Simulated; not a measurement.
## GaN: energy along a strain

GaN, F-43m, a = 4.507 Å (as given, not relaxed at this level: 5.0 GPa). This isn't the usual stable structure of the compound. The program: PBE, PAW, 420 eV, Γ-centred 10×10×10 mesh on 2 atoms, Gaussian smearing 0.05 eV; no spin polarisation. Cell vectors (Å): 0.000 2.254 2.254; 2.254 0.000 2.254; 2.254 2.254 0.000. The cell is strained by x per cent times the pattern (0 0 0 0 0 1) in the order xx yy zz yz xz xy (engineering shears), with fractional coordinates held. y is the free energy over the start, V0 = 11.444 Å³/atom. Symmetry makes y even in x. Points with a strain past 8.5 % were computed too (4) and aren't used here.

| x (%) | y (meV/atom) |
| --- | --- |
| -7.50 | 39.31 |
| 0.00 | 0.00 |
| 1.87 | 2.40 |
| 3.75 | 9.77 |
| 5.62 | ? |

Q: Fit y = c2 x² + c4 x⁴ to the other rows, get the stiffness along the pattern, and predict the missing energy.

A: Least squares on the rows shown. y = 0.69269 x² + 0.00010946 x⁴. The clamped-ion stiffness p·C·p = 2 × 6.927 eV × 160.2 / 11.444 Å³ = 194 GPa, which is C66 in these axes (C44 of the cubic crystal) (second derivative at the start, which stands under stress). At x = 5.62 the fit asked for gives 21.99 meV/atom. The run gave 22.02 meV/atom, so the fit is 0.03 meV/atom too low, a small miss on the scale of the series.

Run times: 9 of the runs behind this (PBE single point; inputs of 2 atoms) took 1.1 to 7.6 s of wall time each (median 6.5 s), on one thread of Intel Xeon 6975P-C (Granite Rapids) or Intel Xeon Platinum 8375C (Ice Lake). Launch command: `dft run input.yaml --threads 1 --pin off --max-ram 2560MiB --backend cpu --events-out ev --progress --plain --runs-dir out`. The hosts were shared with other jobs. The program was a development build.
